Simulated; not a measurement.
**GdS: what a Hubbard U does**

How do moments and gap of GdS answer a Hubbard U on Gd f? The runs shown use LAPW. Companion runs by PAW are cited. Its runs: no U (LAPW); U = 3 eV on Gd f (LAPW); U = 6 eV on Gd f (LAPW); U = 8 eV on Gd f (LAPW).

Program: an electronic-structure code. Level of theory: DFT, at the levels named in each step. These are calculated values, not measurements.

1 further run of the same task is left out (it didn't finish).

## (1) The structure to begin with

The structure is cubic, space group Fm-3m (No. 225). Conventional cell: a = 5.591 Å, b = 5.591 Å, c = 5.591 Å, α = 90.00°, β = 90.00°, γ = 90.00°. Gd (site symmetry m-3m) is surrounded by 6 S at 2.80 Å. Around S (site symmetry m-3m) lie 6 Gd at 2.80 Å.

Structure file:

```
Gd S
1.0
     0.00000    2.79560    2.79560
     2.79560    0.00000    2.79560
     2.79560    2.79560    0.00000
Gd S
1 1
Cartesian
  0.0000 0.0000 0.0000
  2.7956 2.7956 2.7956
```

Atoms are numbered in the order of the input: Gd1, S2.

## (2) No U, LAPW

File input.yaml:

```yaml
crystal:
  lattice:
    - [0.0, 2.7955983963, 2.7955983963]
    - [2.7955983963, 0.0, 2.7955983963]
    - [2.7955983963, 2.7955983963, 0.0]
  atoms:
    - { symbol: Gd, position: [0.0, 0.0, 0.0], spin: 7.0 }
    - { symbol: S, position: [0.5, 0.5, 0.5] }
magnetization:
  spin_polarized: true
kpoints:
  mp_grid: { grid: [12, 12, 12] }
scf:
  occupations: { method: fermi_dirac, width: 0.05 }
hamiltonian:
  xc: lda
  pseudopotentials: { kind: all_electron, lapw: { basis_error: 0.001 } }
output:
  forces: true
  stress: true
  eigenvalues: true
  hubbard: { sites: [{ species: Gd, l: f }] }
  populations: true
```

Run with:

```sh
> dft run input.yaml --threads 1 --pin off --max-ram 3072MiB --backend cpu --events-out ev --progress --plain --runs-dir out
```

What it wrote (excerpt; [...] marks lines left out):

```text
Gd: projections on atomic orbitals take those of the free atom 1s2 2s2 2p6 3s2 3p6 3d10 4s2 4p6 4d10 4f7 5s2 5p6 5d1 6s2, of charge +0.00 (hamiltonian.pseudopotentials.projection_atoms)
S: projections on atomic orbitals take those of the free atom 1s2 2s2 2p6 3s2 3p4, of charge +0.00 (hamiltonian.pseudopotentials.projection_atoms)
LAPW: plane waves up to 7.381 Å⁻¹, error target 1.0e-3 eV per atom; small_component_spin mean_spin; S in spheres of 1.200 Å, 14 of its electrons in bands, Dirac shells []; Gd in spheres of 1.596 Å, 34 of its electrons in bands, Dirac shells []
[...]
Pseudopotentials: kind: all_electron
Pseudopotential: Gd, LAPW, valence charge 34, Koelling and Harmon's equation, gaussian nucleus
Pseudopotential: S, LAPW, valence charge 14, Koelling and Harmon's equation, gaussian nucleus
Functional definition: SPW92
[...]
Crystal: 2 atoms, lattice volume = 43.697 Å³
Basis set: ecut = 207.5384578969719 eV, 307 PW (Γ), exchange–correlation at level 2
Bands: 33, of which v1, the nominal top of the filled ones, is band 24 counted from 1 (23 counted from 0)
Symmetry: 48 space group operations
Space group: Fm-3m (ITA 225), of the structure as read, at distance tolerance 3.5e-5 Å
Magnetic group: BNS 225.116 (UNI 1618), of the structure as read, at distance tolerance 3.5e-5 Å
k-points: 72 of 1728
[...]
Starting moments: Σ|m| = 7 μB on 1 of 2 sites
[...]
SCF converged after 12 iterations
Magnetization: 6.7709 μB (27.3854 up, 20.6146 down)
Absolute magnetization: 6.8461 μB (∫|ρ↑−ρ↓|)
Spin contamination: 0.0845 ħ² per cell (⟨S²⟩ above its minimum at these occupations)
Per-site moments (μB) at R_I (Å): [(6.794245275821002, 1.5955720893522822), (-0.029465988926924425, 1.2000262652900555)]
Free energy (F): -317322.779265 eV
[...]
E sigma→0 (E₀):  -317322.771195 eV
Entropy (-TS):   -0.016139 eV (-8.070 meV/atom)
Fermi energy:    15.170046 eV
[...]
--- Forces (eV/Å), atoms counted from 1 ---
  atom   1  Gd    -0.00000000    -0.00000000     0.00000000
  atom   2  S      0.00000000     0.00000000     0.00000000
[...]
--- Stress (GPa, compression-positive) ---
       -5.365948      -0.000000      -0.000000
       -0.000000      -5.365948       0.000000
       -0.000000       0.000000      -5.365948
  P = ⅓ Tr σ = -5.3659 GPa (-53.659 kbar)
--- Band table (eV; the first three rows and the last of 144) ---
[...]
--- Löwdin populations: 2 sites ---
  site symbol       q [e]    m [muB]
     0     Gd     63.7537     6.8166
     1      S     16.1721    -0.0325
  spilling = 0.000927 (of n_electrons = 80.000000)
--- Occupation matrices: 1 shell (Löwdin-built; ε = 2.00e-2, provisional) ---
  Gd0 f_4F: site group Oh (m-3m)
  Gd0 f_4F up     Tr n = 6.9862  λ = 0.997 0.997 0.997 0.999 0.999 0.999 0.999  [7× z3 0.14 (T1u 0.43) T1u(0.43)]
  Gd0 f_4F dn     Tr n = 0.2597  λ = 0.021 0.021 0.021 0.046 0.046 0.046 0.058  [3× z(x2-y2) 0.33 (T2u 1.00) T2u(1.00) | 4× z3 0.25 (T1u 0.75) T1u(0.75)]
  Tr n, λ and their labels are of the run-group-symmetrised matrices; stabiliser: 48 of 96 elements of G0×{1,Θ} (closed), max defect 4.2e-15 at τ = 4.2e-3
```

It took 53 s on 1 thread of Arm Neoverse V1, shared host; peak memory 0.56 GiB.

Result: total moment 6.77 μB; site moments Gd1 6.79, S2 -0.03 μB; pressure -5.37 GPa; no gap.

## (3) U = 3 eV on Gd f, LAPW

input.yaml, as its differences from that of step 2:

```diff
@@ -17,2 +17,3 @@
   pseudopotentials: { kind: all_electron, lapw: { basis_error: 0.001 } }
+  hubbard: { sites: [{ species: Gd, l: f, u_eff: 3 }] }
 output:
```

Run with:

```sh
> dft run input.yaml --threads 1 --pin off --max-ram 3072MiB --backend cpu --events-out ev --progress --plain --runs-dir out
```

What it wrote:

```text
Gd: projections on atomic orbitals take those of the free atom 1s2 2s2 2p6 3s2 3p6 3d10 4s2 4p6 4d10 4f7 5s2 5p6 5d1 6s2, of charge +0.00 (hamiltonian.pseudopotentials.projection_atoms)
S: projections on atomic orbitals take those of the free atom 1s2 2s2 2p6 3s2 3p4, of charge +0.00 (hamiltonian.pseudopotentials.projection_atoms)
LAPW: plane waves up to 7.381 Å⁻¹, error target 1.0e-3 eV per atom; small_component_spin mean_spin; S in spheres of 1.200 Å, 14 of its electrons in bands, Dirac shells []; Gd in spheres of 1.596 Å, 34 of its electrons in bands, Dirac shells []
Engine: dft
[... 4 set-up lines as earlier in the session ...]
  exchange = slater_x
  correlation = pw_c
Crystal: 2 atoms, lattice volume = 43.697 Å³
Basis set: ecut = 207.5384578969719 eV, 307 PW (Γ), exchange–correlation at level 2
Bands: 33, of which v1, the nominal top of the filled ones, is band 24 counted from 1 (23 counted from 0)
[... 2 set-up lines as earlier in the session ...]
Magnetic group: BNS 225.116 (UNI 1618), of the structure as read, at distance tolerance 3.5e-5 Å
k-points: 72 of 1728
Non-local potential: Gd, projectors of the file, none
Non-local potential: S, projectors of the file, none
Initial density: superposition of atomic densities (chi_scale 0.1, normalization cell, long waves kept (reshape's long-wave potential 0.00 eV rms))
Starting moments: Σ|m| = 7 μB on 1 of 2 sites
Initial wavefunctions: plane waves of lowest kinetic energy (no species holds an atomic orbital)
Functional: x = slater, c = lda
iter 1 solved again at ethr=1.19e-3 eV; its pass at ethr=1.00e-1 eV (dr2=5.71e-1 eV) is discarded
SCF iter   1: F=—  HF=-317322.568980 eV  |F-HF|=—  |Δ(HF+E_count)|=         —  Δρ=1.43e-2 (↑1.13e-2 ↓1.43e-2)  dr2=5.71e-1  dr2_m=1.66e-3  M=7.096 μB ∫|m|=7.146 μB  β_m=0.30  ethr=1.19e-3  ⟨swp⟩=2.0  Hψ=29301  notcnv=0
Mixer restart at iter 1: flushing history
preconditioner: auto → Kerker (q_TF=auto, 2.771 Å⁻¹)  [metal: Δε(μ)=0.015 eV  Ē_g=13.575 eV  σ=0.050 eV  W_gap=0.07  n_scr=14 (ndim 8)  ℏωp=26.3 eV  f_vac=0.000  D(μ)=0.86/eV (n_scr^D=0)]
spin=Collinear: Kerker preconditioning applied to the charge; magnetization (m = ρ↑ − ρ↓) channel mixes plain (no charge-response kernel on spin).
SCF iter   2: F=—  HF=-317322.520746 eV  |F-HF|=—  |Δ(HF+E_count)|=   4.82e-2  Δρ=1.08e-2 (↑8.67e-3 ↓1.08e-2)  dr2=3.38e-1  dr2_m=8.06e-4  M=7.090 μB ∫|m|=7.146 μB  β_m=0.53  ethr=1.19e-3  ⟨swp⟩=2.0  Hψ=14996  notcnv=0
SCF iter   3: F=—  HF=-317322.513337 eV  |F-HF|=—  |Δ(HF+E_count)|=   7.41e-3  Δρ=4.04e-3 (↑3.78e-3 ↓4.04e-3)  dr2=5.43e-2  dr2_m=2.25e-5  M=7.064 μB ∫|m|=7.131 μB  β_m=0.71  ethr=7.04e-4  ⟨swp⟩=2.0  Hψ=14240  notcnv=0
SCF iter   4: F=—  HF=-317322.534900 eV  |F-HF|=—  |Δ(HF+E_count)|=         —  Δρ=2.30e-3 (↑2.30e-3 ↓2.14e-3)  dr2=1.88e-2  dr2_m=1.83e-5  M=7.052 μB ∫|m|=7.120 μB  β_m=0.62  ethr=1.13e-4  ⟨swp⟩=2.0  Hψ=13888  notcnv=0
the basis was enlarged: its passes take 125.9 KiB over the memory plan, 2 of 2 planned eigensolver slots
iter 5 solved again at ethr=9.94e-7 eV; its pass at ethr=3.92e-5 eV (dr2=4.77e-4 eV) is discarded
SCF iter   5: F=—  HF=-317322.524399 eV  |F-HF|=—  |Δ(HF+E_count)|=   1.05e-2  Δρ=5.93e-4 (↑5.93e-4 ↓5.35e-4)  dr2=4.76e-4  dr2_m=2.86e-5  M=7.035 μB ∫|m|=7.105 μB  β_m=0.75  ethr=9.94e-7  ⟨swp⟩=2.0  Hψ=23315  notcnv=0
SCF iter   6: F=—  HF=-317322.524708 eV  |F-HF|=—  |Δ(HF+E_count)|=   3.10e-4  Δρ=1.69e-4 (↑1.69e-4 ↓1.46e-4)  dr2=7.82e-5  dr2_m=1.52e-7  M=7.031 μB ∫|m|=7.099 μB  β_m=0.78  ethr=9.91e-7  ⟨swp⟩=2.0  Hψ=13879  notcnv=0
SCF iter   7: F=—  HF=-317322.524677 eV  |F-HF|=—  |Δ(HF+E_count)|=   3.11e-5  Δρ=6.13e-5 (↑6.13e-5 ↓6.04e-5)  dr2=7.16e-6  dr2_m=3.15e-8  M=7.030 μB ∫|m|=7.099 μB  β_m=0.89  ethr=1.63e-7  ⟨swp⟩=2.0  Hψ=13879  notcnv=0
SCF iter   8: F=—  HF=-317322.524679 eV  |F-HF|=—  |Δ(HF+E_count)|=   1.66e-6  Δρ=1.39e-5 (↑1.36e-5 ↓1.39e-5)  dr2=5.17e-7  dr2_m=8.47e-10  M=7.030 μB ∫|m|=7.098 μB  β_m=0.95  ethr=1.49e-8  ⟨swp⟩=2.0  Hψ=13880  notcnv=0
SCF iter   9: F=-317322.524679 eV  HF=-317322.524679 eV  |F-HF|=6.64e-8  |Δ(HF+E_count)|=   3.65e-8  Δρ=6.40e-6 (↑5.37e-6 ↓6.40e-6)  dr2=9.28e-8  dr2_m=1.20e-9  M=7.030 μB ∫|m|=7.098 μB  ethr=1.08e-9  ⟨swp⟩=2.0  Hψ=13879  notcnv=0
SCF 1 converged in 9 iterations: F = -317322.524679 eV  dr2 = 9.28e-8
SCF converged after 9 iterations
Magnetization: 7.0299 μB (27.5149 up, 20.4851 down)
Absolute magnetization: 7.0982 μB (∫|ρ↑−ρ↓|)
Spin contamination: 0.0207 ħ² per cell (⟨S²⟩ above its minimum at these occupations)
Per-site moments (μB) at R_I (Å): [(7.021926367565396, 1.5955720893522822), (-0.03354938101942828, 1.2000262652900555)]
Free energy (F): -317322.524679 eV
Harris-Foulkes:  -317322.524679 eV  (|F-HF|=6.64e-8)
Internal energy: -317322.517596 eV  (E = F + TS)
E sigma→0 (E₀):  -317322.521137 eV
Entropy (-TS):   -0.007083 eV (-3.541 meV/atom)
Fermi energy:    15.394413 eV
--- Per-component energies (eV) ---
  E_band       = -3936.092255
  E_kinetic    = 343932.858797
  E_xc         = -7264.561274
  E_hubbard    = 0.146859  (on-site DFT+U / exact-exchange correction)
  E_vhub       = -10.337749  (the Hubbard potential's part of the band-sum identity)
  E_electrostatic = -653990.961978  (all electrons and nuclei)
  E_smearing   = -0.007083  (= −TS)
  E_closure    = 0.000000  (closes the sum)
  E_atoms      = -317299.270352  (free atoms, spherical and without spin; not in F)
  Σ components = -317322.524679   (vs F -317322.524679, Δ=0.00e0)
  Basis errors (estimates in eV, not in F): energy 3.6e-4 per atom: plane waves 3.2e-4 (1.8e-4 summed), levels above the bands 6.5e-57, relativity 1.0e-7, radial functions 4.2e-5, core shells 1.2e-7; eigenvalues (radial functions only) 2.7e-6; not estimated: angular momenta, meshes, grids; target (lapw.basis_error) 1.0e-3; muffin-tin radii S 1.200 Å, Gd 1.596 Å
--- Forces (eV/Å), atoms counted from 1 ---
  atom   1  Gd    -0.00000000     0.00000000     0.00000000
  atom   2  S      0.00000000    -0.00000000     0.00000000
  max |Σ_I F_I| component: 2.84e-30 eV/Å
--- Stress (GPa, compression-positive) ---
       -6.032653      -0.000000      -0.000000
       -0.000000      -6.032653      -0.000000
       -0.000000      -0.000000      -6.032653
  P = ⅓ Tr σ = -6.0327 GPa (-60.327 kbar)
--- Band table (eV; the first three rows and the last of 144) ---
  k-point 0 ↑: bands = ["-256.6289", "-256.6289", "-256.6289", "-190.4016", "-136.0940", "-136.0940", "-136.0940", "-128.5714", "-128.5714", "-128.5714", "-128.5682", "-128.5682", "-30.4517", "-7.7765", "-7.7765", "-7.7765", "0.6335", "8.2934", "8.2934", "8.2934", "8.4271", "8.5100", "8.5100", "8.5100", "12.4467", "12.4467", "12.4467", "15.0446", "15.0446", "15.0446", "15.8965", "15.8965", "16.3049"]
  k-point 1 ↑: bands = ["-256.6289", "-256.6289", "-256.6289", "-190.4016", "-136.0940", "-136.0940", "-136.0940", "-128.5714", "-128.5714", "-128.5714", "-128.5682", "-128.5682", "-30.4503", "-7.8087", "-7.7789", "-7.7789", "0.7117", "8.2895", "8.3013", "8.3013", "8.4303", "8.5049", "8.5049", "8.5102", "12.0091", "12.1872", "12.1872", "15.1657", "15.1955", "15.1955", "16.2645", "16.2645", "16.7128"]
  k-point 2 ↑: bands = ["-256.6289", "-256.6289", "-256.6289", "-190.4016", "-136.0940", "-136.0940", "-136.0940", "-128.5714", "-128.5714", "-128.5714", "-128.5682", "-128.5682", "-30.4464", "-7.8947", "-7.7854", "-7.7854", "0.9282", "8.2805", "8.3247", "8.3247", "8.4393", "8.4914", "8.4914", "8.5108", "11.1214", "11.6442", "11.6442", "15.3721", "15.5872", "15.5872", "17.1789", "17.1789", "17.6830"]
  k-point 71 ↓: bands = ["-250.7823", "-250.7823", "-250.7823", "-190.4123", "-136.1071", "-136.1071", "-136.1071", "-122.8466", "-122.8466", "-122.8419", "-122.8419", "-122.8419", "-27.4876", "-5.8987", "-5.8987", "-5.8229", "1.5442", "10.1895", "10.7826", "10.7826", "15.8262", "15.8262", "16.3800", "16.3800", "16.3928", "16.4695", "16.4988", "17.2727", "17.2727", "18.7660", "19.5379", "20.2160", "23.5919"]
Occupation matrices written to <dir>
--- Löwdin populations: 2 sites ---
  site symbol       q [e]    m [muB]
     0     Gd     63.7595     7.0764
     1      S     16.1693    -0.0423
  spilling = 0.000890 (of n_electrons = 80.000000)
--- Occupation matrices: 1 shell (run DFT+U table (ortho-atomic); ε = 4.00e-3) ---
  Gd0 f_4F: site group Oh (m-3m)
  Gd0 f_4F up     Tr n = 6.9942  λ = 0.999 0.999 0.999 0.999 0.999 0.999 1.000  [7× z3 0.14 (T1u 0.43) T1u(0.43)]
  Gd0 f_4F dn     Tr n = 0.0935  λ = 0.009 0.009 0.009 0.013 0.018 0.018 0.018  [3× z(x2-y2) 0.33 (T2u 1.00) T2u(1.00) | xyz 1.00 (A2u 1.00) A2u(1.00) | 3× z3 0.33 (T1u 1.00) T1u(1.00)]
  Tr n, λ and their labels are of the run-group-symmetrised matrices; stabiliser: 48 of 96 elements of G0×{1,Θ} (closed), max defect 4.2e-15 at τ = 8.5e-4
```

Wall time 49 s (1 thread of Arm Neoverse V1, shared host); peak memory 0.58 GiB.

Result: total moment 7.03 μB; site moments Gd1 7.02, S2 -0.03 μB; pressure -6.03 GPa; no gap.

(Continued in part 2 of 2.)
